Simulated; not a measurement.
Input, command and steps of a relaxation.

```yaml
crystal:
  lattice:
    - [-2.0537858606, 2.0537858606, 6.8109733398]
    - [2.0537858606, -2.0537858606, 6.8109733398]
    - [2.0537858606, 2.0537858606, -6.8109733398]
  atoms:
    - { symbol: Ba, position: [0.0, 0.0, 0.0] }
    - { symbol: Zn, position: [0.75, 0.25, 0.5] }
    - { symbol: Zn, position: [0.25, 0.75, 0.5] }
    - { symbol: As, position: [0.63861088, 0.63861088, 0.0] }
    - { symbol: As, position: [0.36138912, 0.36138912, 0.0] }
basis:
  ecutwfc: 420
kpoints:
  mp_grid: { grid: [12, 12, 12] }
hamiltonian:
  xc: pbe
scf:
  occupations: { method: gaussian, width: 0.1 }
output:
  forces: true
  stress: true
  eigenvalues: true
relax:
  adjacent_minimum: "off"
  f_tol: 0.005
  max_steps: 80
  cell: { stress_tol: 0.05 }
```

```bash
dft run input.yaml --threads 2 --pin off --max-ram 5120MiB --backend cpu --events-out ev --progress --plain --runs-dir out
```

Computed with an electronic-structure code, DFT PBE, scalar-relativistic, plane waves, PAW.

Of 5 frames 5 are shown, positions in Å and forces in eV/Å; the SCF threshold varies from step to step. Steps run on the plane waves of an earlier cell, with a Pulay correction in the pressure. The basis is chosen afresh for the last frame, the zero of the energies, and at times for earlier ones too; energy and pressure step there, also at an unchanged geometry.

```xyz
5
Lattice="-2.0538 2.0538 6.8110 2.0538 -2.0538 6.8110 2.0538 2.0538 -6.8110" Properties=species:S:1:pos:R:3:forces:R:3 pbc="T T T" step=1 free_energy_over_end_meV_per_atom=5.31 pressure_GPa=1.70
Ba    0.0000    0.0000    0.0000    0.0000    0.0000    0.0000
Zn    0.0000    2.0538    3.4055    0.0000    0.0000    0.0000
Zn    2.0538    0.0000    3.4055    0.0000    0.0000    0.0000
As    0.0000    0.0000    8.6991    0.0000    0.0000   -0.3897
As    0.0000    0.0000    4.9228    0.0000    0.0000    0.3897
5
Lattice="-2.0714 2.0714 6.7937 2.0714 -2.0714 6.7937 2.0714 2.0714 -6.7937" Properties=species:S:1:pos:R:3:forces:R:3 pbc="T T T" step=2 free_energy_over_end_meV_per_atom=0.25 pressure_GPa=0.34
Ba    0.0000    0.0000    0.0000    0.0000    0.0000    0.0000
Zn    0.0000    2.0714    3.3969    0.0000    0.0000    0.0000
Zn    2.0714    0.0000    3.3969    0.0000    0.0000    0.0000
As    0.0000    0.0000    8.6423    0.0000    0.0000   -0.0309
As    0.0000    0.0000    4.9452    0.0000    0.0000    0.0309
5
Lattice="-2.0759 2.0759 6.8106 2.0759 -2.0759 6.8106 2.0759 2.0759 -6.8106" Properties=species:S:1:pos:R:3:forces:R:3 pbc="T T T" step=3 free_energy_over_end_meV_per_atom=0.15 pressure_GPa=-0.02
Ba    0.0000    0.0000    0.0000    0.0000    0.0000    0.0000
Zn    0.0000    2.0759    3.4053    0.0000    0.0000    0.0000
Zn    2.0759    0.0000    3.4053    0.0000    0.0000    0.0000
As    0.0000    0.0000    8.6653    0.0000    0.0000   -0.0122
As    0.0000    0.0000    4.9560    0.0000    0.0000    0.0122
5
Lattice="-2.0750 2.0750 6.8112 2.0750 -2.0750 6.8112 2.0750 2.0750 -6.8112" Properties=species:S:1:pos:R:3:forces:R:3 pbc="T T T" step=4 free_energy_over_end_meV_per_atom=0.14 pressure_GPa=0.00
Ba    0.0000    0.0000    0.0000    0.0000    0.0000    0.0000
Zn    0.0000    2.0750    3.4056    0.0000    0.0000    0.0000
Zn    2.0750    0.0000    3.4056    0.0000    0.0000    0.0000
As    0.0000    0.0000    8.6642    0.0000    0.0000    0.0010
As    0.0000    0.0000    4.9582    0.0000    0.0000   -0.0010
5
Lattice="-2.0750 2.0750 6.8112 2.0750 -2.0750 6.8112 2.0750 2.0750 -6.8112" Properties=species:S:1:pos:R:3:forces:R:3 pbc="T T T" step=5 free_energy_over_end_meV_per_atom=0.00 pressure_GPa=0.00
Ba    0.0000    0.0000    0.0000    0.0000    0.0000    0.0000
Zn    0.0000    2.0750    3.4056    0.0000    0.0000    0.0000
Zn    2.0750    0.0000    3.4056    0.0000    0.0000    0.0000
As    0.0000    0.0000    8.6642    0.0000    0.0000    0.0012
As    0.0000    0.0000    4.9582    0.0000    0.0000   -0.0012
```

The run took 38 s on 2 threads of AMD EPYC 9B45 (Zen 5) (shared host), peak memory 0.89 GiB.